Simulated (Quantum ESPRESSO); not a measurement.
# NiO2 (C2/m) in Quantum ESPRESSO: further runs

Aim: see how the results for NiO2 move with the level of theory and the settings. Levels: PBE+U, revPBE+U, RPBE+U, PW91+U. Tasks: single point.

Program: Quantum ESPRESSO 7.5. These are calculated values, not measurements. Logs are shortened: lines on timing, memory, paths and dates and some standing lists are left out, and cuts for length are marked.

### Step 1. The structure

The structure is monoclinic, space group C2/m (No. 12). The conventional cell has a = 4.875 Å, b = 2.814 Å, c = 4.802 Å, α = 90.00°, β = 109.55°, γ = 90.00°. Ni (site symmetry 2/m) is surrounded by 6 O at 1.92 to 1.95 Å. O (site symmetry m) is surrounded by 3 Ni at 1.92 to 1.95 Å.

### Step 2. Single point, PBE+U, collinear spin, ferromagnetic start

Contents of pw.in:

```
&CONTROL
  calculation = 'scf'
  prefix = 'pwscf'
  outdir = './tmp'
  pseudo_dir = './pseudo'
  tprnfor = .true.
  tstress = .true.
  disk_io = 'nowf'
/
&SYSTEM
  ibrav = 0
  nat = 3
  ntyp = 2
  ecutwfc = 104
  nbnd = 25
  input_dft = 'pbe'
  occupations = 'smearing'
  smearing = 'gaussian'
  degauss = 0.00367493
  nspin = 2
  starting_magnetization(1) = 0.2222
  starting_magnetization(2) = 0
/
&ELECTRONS
  conv_thr = 1.2d-07
  electron_maxstep = 100
  mixing_beta = 0.7
  mixing_ndim = 20
/
ATOMIC_SPECIES
Ni    58.6934 Ni.upf
O     15.9990 O.upf
CELL_PARAMETERS angstrom
   2.4376995600   -1.4070497400    0.0000000000
   2.4376995600    1.4070497400    0.0000000000
  -1.6073197100    0.0000000000    4.5253091800
ATOMIC_POSITIONS crystal
Ni     0.0000000000    0.0000000000    0.0000000000
O      0.7380000000    0.7380000000    0.2310000000
O      0.2620000000    0.2620000000    0.7690000000
K_POINTS automatic
8 8 4 0 0 0
HUBBARD {ortho-atomic}
U Ni-3d 5.0
```

Potentials or basis: PseudoDojo 0.4 SR PBEsol stringent.

Command:

```console
$ OMP_NUM_THREADS=1 mpirun -n 2 pw.x -nk 2 -in pw.in > pw.out
```

pw.out:

```text
This program is part of the open-source Quantum ESPRESSO suite
     for quantum simulation of materials; please cite
         "P. Giannozzi et al., J. Phys.:Condens. Matter 21 395502 (2009);
         "P. Giannozzi et al., J. Phys.:Condens. Matter 29 465901 (2017);
         "P. Giannozzi et al., J. Chem. Phys. 152 154105 (2020);
     in publications or presentations arising from this work. More details at

     IMPORTANT: XC functional enforced from input :
     Exchange-correlation= PBE
                           (   1   4   3   4   0   0   0)
     Any further DFT definition will be discarded
     Please, verify this is what you really want

     Message from routine setup:
     using ibrav=0 with symmetry is DISCOURAGED, use correct ibrav instead

     K-points division:     npool     =       2
     Subspace diagonalization in iterative solution of the eigenvalue problem:
     a serial algorithm will be used

     G-vector sticks info
     --------------------
     sticks:   dense  smooth     PW     G-vecs:    dense   smooth      PW
     Sum         817     817    253                30043    30043    5145

     Using Slab Decomposition

     bravais-lattice index     =            0
     lattice parameter (alat)  =       5.3189  a.u.
     unit-cell volume          =     209.4906 (a.u.)^3
     number of atoms/cell      =            3
     number of atomic types    =            2
     number of electrons       =        30.00
     number of Kohn-Sham states=           25
     kinetic-energy cutoff     =     104.0000  Ry
     charge density cutoff     =     416.0000  Ry
     scf convergence threshold =      1.2E-07
     mixing beta               =       0.7000
     number of iterations used =           20  plain     mixing
     Exchange-correlation= PBE
                           (   1   4   3   4   0   0   0)
     Hubbard projectors: ortho-atomic
     Hubbard parameters of DFT+U (Dudarev formulation) in eV:
     U(Ni-3d) =  5.0000

     Internal variables: lda_plus_u =T, lda_plus_u_kind = 0

     Internal variables: orbital_resolved =F, hub_pot_fix =F, apply_U = F

     celldm(1)=   5.318889  celldm(2)=   0.000000  celldm(3)=   0.000000
     celldm(4)=   0.000000  celldm(5)=   0.000000  celldm(6)=   0.000000

     crystal axes: (cart. coord. in units of alat)
               a(1) = (   0.866080  -0.499905   0.000000 )
               a(2) = (   0.866080   0.499905   0.000000 )
               a(3) = (  -0.571058   0.000000   1.607779 )

     reciprocal axes: (cart. coord. in units 2 pi/alat)
               b(1) = (  0.577314 -1.000190  0.205053 )
               b(2) = (  0.577314  1.000190  0.205053 )
               b(3) = ( -0.000000  0.000000  0.621976 )

     PseudoPot. # 1 for Ni read from file:
     Ni.upf
     Pseudo is Norm-conserving + core correction, Zval = 18.0
     Generated using ONCVPSP code by D. R. Hamann
     Using radial grid of 1356 points,  6 beta functions with:
                l(1) =   0
                l(2) =   0
                l(3) =   1
                l(4) =   1
                l(5) =   2
                l(6) =   2

     PseudoPot. # 2 for O  read from file:
     O.upf
     Pseudo is Norm-conserving + core correction, Zval =  6.0
     Generated using ONCVPSP code by D. R. Hamann
     Using radial grid of  936 points,  5 beta functions with:
                l(1) =   0
                l(2) =   0
                l(3) =   1
                l(4) =   1
                l(5) =   2

     atomic species   valence    mass     pseudopotential
     Ni               18.00    58.69340     Ni( 1.00)
     O                 6.00    15.99900     O ( 1.00)

     Starting magnetic structure
     atomic species   magnetization
     Ni              0.222
     O               0.000

      4 Sym. Ops., with inversion, found

   Cartesian axes

     site n.     atom                  positions (alat units)
         1        Ni     tau(   1) = (   0.0000000   0.0000000   0.0000000  )
         2        O      tau(   2) = (   1.1464201  -0.0000000   0.3713968  )
         3        O      tau(   3) = (   0.0146824   0.0000000   1.2363817  )

     number of k points=    78  Gaussian smearing, width (Ry)=  0.0037
                       cart. coord. in units 2pi/alat
        k(    1) = (   0.0000000   0.0000000   0.0000000), wk =   0.0039062
        k(    2) = (   0.0000000   0.0000000   0.1554941), wk =   0.0078125
        k(    3) = (   0.0000000   0.0000000  -0.3109881), wk =   0.0039062
        k(    4) = (   0.0721642   0.1250238   0.0256316), wk =   0.0156250
        k(    5) = (   0.0721642   0.1250238   0.1811257), wk =   0.0156250
        k(    6) = (   0.0721642   0.1250238  -0.2853565), wk =   0.0156250
[... 70 lines left out ...]
        k(   77) = (  -0.5773137   0.0000000  -0.0495588), wk =   0.0078125
        k(   78) = (  -0.5773137   0.0000000  -0.5160410), wk =   0.0039062

     Dense  grid:    30043 G-vectors     FFT dimensions: (  36,  36,  60)

     Generating pointlists ...
     new r_m :   0.2817 (alat units)  1.4984 (a.u.) for type    1
     new r_m :   0.2817 (alat units)  1.4984 (a.u.) for type    2

     Initial potential from superposition of free atoms

     starting charge      29.9998, renormalised to      30.0000

     STARTING HUBBARD OCCUPATIONS:

     =================== HUBBARD OCCUPATIONS ===================
     ------------------------ ATOM    1 ------------------------
     Tr[ns(  1)] (up, down, total) =   5.00000  3.00000  8.00000
     Atomic magnetic moment for atom   1 =   2.00000
     SPIN  1
     eigenvalues:
       1.000  1.000  1.000  1.000  1.000
     eigenvectors (columns):
       1.000  0.000  0.000  0.000  0.000
       0.000  1.000  0.000  0.000  0.000
       0.000  0.000  1.000  0.000  0.000
       0.000  0.000  0.000  1.000  0.000
       0.000  0.000  0.000  0.000  1.000
     occupation matrix ns (before diag.):
       1.000  0.000  0.000  0.000  0.000
       0.000  1.000  0.000  0.000  0.000
       0.000  0.000  1.000  0.000  0.000
       0.000  0.000  0.000  1.000  0.000
       0.000  0.000  0.000  0.000  1.000
     SPIN  2
     eigenvalues:
       0.600  0.600  0.600  0.600  0.600
     eigenvectors (columns):
       1.000  0.000  0.000  0.000  0.000
       0.000  1.000  0.000  0.000  0.000
       0.000  0.000  1.000  0.000  0.000
       0.000  0.000  0.000  1.000  0.000
       0.000  0.000  0.000  0.000  1.000
     occupation matrix ns (before diag.):
       0.600  0.000  0.000  0.000  0.000
       0.000  0.600  0.000  0.000  0.000
       0.000  0.000  0.600  0.000  0.000
       0.000  0.000  0.000  0.600  0.000
       0.000  0.000  0.000  0.000  0.600

     Number of occupied Hubbard levels =    8.0000

     Atomic wfc used for Hubbard projectors are orthogonalized

     Starting wfcs are   18 randomized atomic wfcs +    7 random wfcs

     Self-consistent Calculation

     iteration #  1     ecut=   104.00 Ry     beta= 0.70
     Davidson diagonalization with overlap
     ethr =  1.00E-02,  avg # of iterations =  5.2

     =================== HUBBARD OCCUPATIONS ===================
     ------------------------ ATOM    1 ------------------------
     Tr[ns(  1)] (up, down, total) =   4.99407  1.77104  6.76511
     Atomic magnetic moment for atom   1 =   3.22303
     SPIN  1
     eigenvalues:
       0.998  0.998  0.999  0.999  0.999
     eigenvectors (columns):
       0.000  0.004 -0.918  0.397  0.000
      -0.000  0.885  0.188  0.427  0.000
       0.897  0.000  0.000 -0.000  0.441
      -0.000  0.466 -0.349 -0.813 -0.000
      -0.441 -0.000  0.000 -0.000  0.897
     occupation matrix ns (before diag.):
       0.999  0.000 -0.000 -0.000  0.000
       0.000  0.998 -0.000 -0.001  0.000
      -0.000 -0.000  0.998  0.000  0.001
      -0.000 -0.001  0.000  0.999 -0.000
       0.000  0.000  0.001 -0.000  0.999
     SPIN  2
     eigenvalues:
       0.260  0.271  0.386  0.423  0.430
     eigenvectors (columns):
      -0.040 -0.000 -0.873  0.000 -0.486
      -0.469 -0.000  0.446  0.000 -0.762
       0.000 -0.529  0.000  0.849  0.000
      -0.882 -0.000 -0.197 -0.000  0.427
      -0.000  0.849 -0.000  0.529 -0.000
     occupation matrix ns (before diag.):
       0.396  0.014 -0.000 -0.014  0.000
       0.014  0.384 -0.000 -0.066  0.000
      -0.000 -0.000  0.381  0.000  0.068
      -0.014 -0.066  0.000  0.296 -0.000
       0.000  0.000  0.068 -0.000  0.314

     Number of occupied Hubbard levels =    6.7651

     total energy              =    -402.91833813 Ry
     estimated scf accuracy    <       1.86439998 Ry

     total magnetization       =     4.00 Bohr mag/cell
     absolute magnetization    =     4.00 Bohr mag/cell

     iteration #  2     ecut=   104.00 Ry     beta= 0.70
     Davidson diagonalization with overlap
     ethr =  6.21E-03,  avg # of iterations =  2.1

     total energy              =    -403.48729928 Ry
     estimated scf accuracy    <      14.68899930 Ry

     total magnetization       =     0.48 Bohr mag/cell
     absolute magnetization    =     0.49 Bohr mag/cell

     iteration #  3     ecut=   104.00 Ry     beta= 0.70
     Davidson diagonalization with overlap
     ethr =  6.21E-03,  avg # of iterations =  2.0

     total energy              =    -404.26337227 Ry
     estimated scf accuracy    <       1.92739027 Ry

     total magnetization       =     0.70 Bohr mag/cell
     absolute magnetization    =     0.85 Bohr mag/cell

     iteration #  4     ecut=   104.00 Ry     beta= 0.70
     Davidson diagonalization with overlap
     ethr =  6.21E-03,  avg # of iterations =  1.0

     total energy              =    -404.38172047 Ry
     estimated scf accuracy    <       0.74366193 Ry

     total magnetization       =     0.56 Bohr mag/cell
     absolute magnetization    =     1.17 Bohr mag/cell

     iteration #  5     ecut=   104.00 Ry     beta= 0.70
     Davidson diagonalization with overlap
     ethr =  2.48E-03,  avg # of iterations =  1.0

     total energy              =    -404.32677158 Ry
     estimated scf accuracy    <       0.68375727 Ry

     total magnetization       =     0.08 Bohr mag/cell
     absolute magnetization    =     1.46 Bohr mag/cell
[... 95 lines left out ...]
     total energy              =    -404.39631195 Ry
     estimated scf accuracy    <       0.00001375 Ry

     total magnetization       =     0.00 Bohr mag/cell
     absolute magnetization    =     0.76 Bohr mag/cell

     iteration # 16     ecut=   104.00 Ry     beta= 0.70
     Davidson diagonalization with overlap
     ethr =  4.58E-08,  avg # of iterations =  2.0

     total energy              =    -404.39652119 Ry
     estimated scf accuracy    <       0.00002240 Ry

     total magnetization       =     0.00 Bohr mag/cell
     absolute magnetization    =     0.66 Bohr mag/cell

     iteration # 17     ecut=   104.00 Ry     beta= 0.70
     Davidson diagonalization with overlap
     ethr =  4.58E-08,  avg # of iterations =  2.0

     total energy              =    -404.39644460 Ry
     estimated scf accuracy    <       0.00001170 Ry

     total magnetization       =     0.00 Bohr mag/cell
     absolute magnetization    =     0.61 Bohr mag/cell

     iteration # 18     ecut=   104.00 Ry     beta= 0.70
     Davidson diagonalization with overlap
     ethr =  3.90E-08,  avg # of iterations =  2.0

     Magnetic moment per site  (integrated on atomic sphere of radius R)
     atom   1 (R=0.282)  charge= 15.2163  magn=  0.2528
     atom   2 (R=0.282)  charge=  5.1522  magn= -0.1185
     atom   3 (R=0.282)  charge=  5.1522  magn= -0.1185

     End of self-consistent calculation

     =================== HUBBARD OCCUPATIONS ===================
     ------------------------ ATOM    1 ------------------------
     Tr[ns(  1)] (up, down, total) =   4.24495  3.98235  8.22730
     Atomic magnetic moment for atom   1 =   0.26260
     SPIN  1
     eigenvalues:
       0.626  0.640  0.992  0.994  0.994
     eigenvectors (columns):
       0.000 -0.004 -0.967  0.254  0.000
      -0.000  0.794  0.152  0.589  0.000
       0.807  0.000  0.000 -0.000  0.591
      -0.000  0.608 -0.203 -0.767 -0.000
      -0.591 -0.000  0.000 -0.000  0.807
     occupation matrix ns (before diag.):
       0.992  0.001 -0.000  0.000  0.000
       0.001  0.771 -0.000 -0.171  0.000
      -0.000 -0.000  0.754  0.000  0.175
       0.000 -0.171  0.000  0.863 -0.000
       0.000  0.000  0.175 -0.000  0.865
     SPIN  2
     eigenvalues:
       0.496  0.500  0.995  0.995  0.995
     eigenvectors (columns):
       0.006  0.000  0.799  0.602  0.000
      -0.801  0.000 -0.356  0.481  0.000
       0.000  0.813 -0.000 -0.000  0.582
      -0.599  0.000  0.485 -0.637 -0.000
      -0.000 -0.582 -0.000 -0.000  0.813
     occupation matrix ns (before diag.):
       0.995  0.003 -0.000  0.002  0.000
       0.003  0.675 -0.000 -0.239  0.000
      -0.000 -0.000  0.668  0.000  0.234
       0.002 -0.239  0.000  0.816 -0.000
       0.000  0.000  0.234 -0.000  0.828

     Number of occupied Hubbard levels =    8.2273

     Number of k-points >= 100: set verbosity='high' to print the bands.

     the Fermi energy is     7.4343 ev

!    total energy              =    -404.39660312 Ry
     estimated scf accuracy    <       0.00000009 Ry
     smearing contrib. (-TS)   =      -0.00000000 Ry
     internal energy E=F+TS    =    -404.39660312 Ry

     The total energy is F=E-TS. E is the sum of the following terms:
     one-electron contribution =    -302.40774383 Ry
     hartree contribution      =     164.86732963 Ry
     xc contribution           =     -60.09933738 Ry
     ewald contribution        =    -206.94046851 Ry
     Hubbard energy            =       0.18361696 Ry

     total magnetization       =    -0.00 Bohr mag/cell
     absolute magnetization    =     0.53 Bohr mag/cell

     convergence has been achieved in  18 iterations

     Forces acting on atoms (cartesian axes, Ry/au):

     atom    1 type  1   force =    -0.00000000    0.00000000   -0.00000000
     atom    2 type  2   force =     0.00958356    0.00000000   -0.06112237
     atom    3 type  2   force =    -0.00958356   -0.00000000    0.06112237

     Total force =     0.087496     Total SCF correction =     0.000296

     Computing stress (Cartesian axis) and pressure

          total   stress  (Ry/bohr**3)                   (kbar)     P=      -86.94
  -0.00051208   0.00000000   0.00017578          -75.33        0.00       25.86
  -0.00000000  -0.00038369  -0.00000000           -0.00      -56.44       -0.00
   0.00017578   0.00000000  -0.00087730           25.86        0.00     -129.06

=------------------------------------------------------------------------------=
   JOB DONE.
=------------------------------------------------------------------------------=
```

It took 3.1 min on 2 MPI ranks of Arm Neoverse V1, shared host; peak memory 0.5 GiB.

Results:

- Free energy: -5502.0961 eV
- Pressure: -8.7 GPa
- Largest force: 1.591 eV/Å
- Band gap on the k mesh: 0.61 eV, indirect (least direct gap 0.95 eV)
- Net moment: 0.00 μB per cell
- Absolute moment: 0.53 μB per cell
- Site moments: Ni +0.25; O -0.12 μB
- Valence electrons inside the program's atomic spheres: Ni 15.22; O 5.15

Forces in eV/Å, atoms in the order of the input:
```
Ni   0.000  0.000  0.000
O    0.246  0.000 -1.572
O   -0.246  0.000  1.572
```

Stress tensor (GPa, compression positive):
```
 -7.53   0.00   2.59
  0.00  -5.64   0.00
  2.59   0.00 -12.91
```

Levels at points of the mesh, in eV from the valence-band top:
Spin up:
| k point | band 11 | band 12 | band 13 | band 14 | band 15 | band 16 | band 17 | band 18 | band 19 | band 20 |
| --- | --- | --- | --- | --- | --- | --- | --- | --- | --- | --- |
| (0.00, 0.00, 0.00) | -3.46 | -1.57 | -0.45 | -0.38 | -0.01 | 1.85 | 2.00 | 7.75 | 11.35 | 15.88 |
| (0.00, 0.00, -0.50) | -3.45 | -1.74 | -0.93 | -0.56 | -0.47 | 1.90 | 2.08 | 9.44 | 10.63 | 16.06 |
| (0.00, -0.50, 0.00) | -3.20 | -2.82 | -1.86 | -1.73 | -1.64 | 1.30 | 1.72 | 12.64 | 13.18 | 15.47 |
| (0.00, -0.50, -0.50) | -3.19 | -2.72 | -2.14 | -1.87 | -1.27 | 1.76 | 1.90 | 11.73 | 12.34 | 15.59 |
| (-0.50, -0.50, 0.00) | -3.22 | -2.67 | -2.10 | -1.89 | -1.23 | 1.71 | 2.01 | 11.66 | 12.35 | 15.50 |
| (-0.50, -0.50, -0.50) | -3.22 | -2.78 | -1.84 | -1.71 | -1.50 | 1.19 | 1.84 | 12.66 | 13.13 | 15.19 |
Spin down:
```tsv
k point	band 13	band 14	band 15	band 16	band 17	band 18
(0.00, 0.00, 0.00)	-0.66	-0.59	-0.30	2.24	2.36	7.68
(0.00, 0.00, -0.50)	-1.01	-0.76	-0.68	2.28	2.42	9.35
(0.00, -0.50, 0.00)	-1.94	-1.85	-1.73	1.76	2.15	12.58
(0.00, -0.50, -0.50)	-2.06	-1.94	-1.51	2.11	2.29	11.69
(-0.50, -0.50, 0.00)	-2.07	-1.90	-1.46	2.08	2.39	11.62
(-0.50, -0.50, -0.50)	-1.89	-1.73	-1.73	1.70	2.24	12.59
```

Eigenvalues of the final occupation matrices:
```
   site  spin  trace               eigenvalues
Ni 1 3d     1   4.24  0.63 0.64 0.99 0.99 0.99
Ni 1 3d     2   3.98  0.50 0.50 0.99 1.00 1.00
```

Caveat: the potentials were made for another functional, which shifts forces and pressure; the moment fell far below its start of 4 μB, so a state of higher moment may lie lower in energy.

(Part 1 of 2 ends here.)
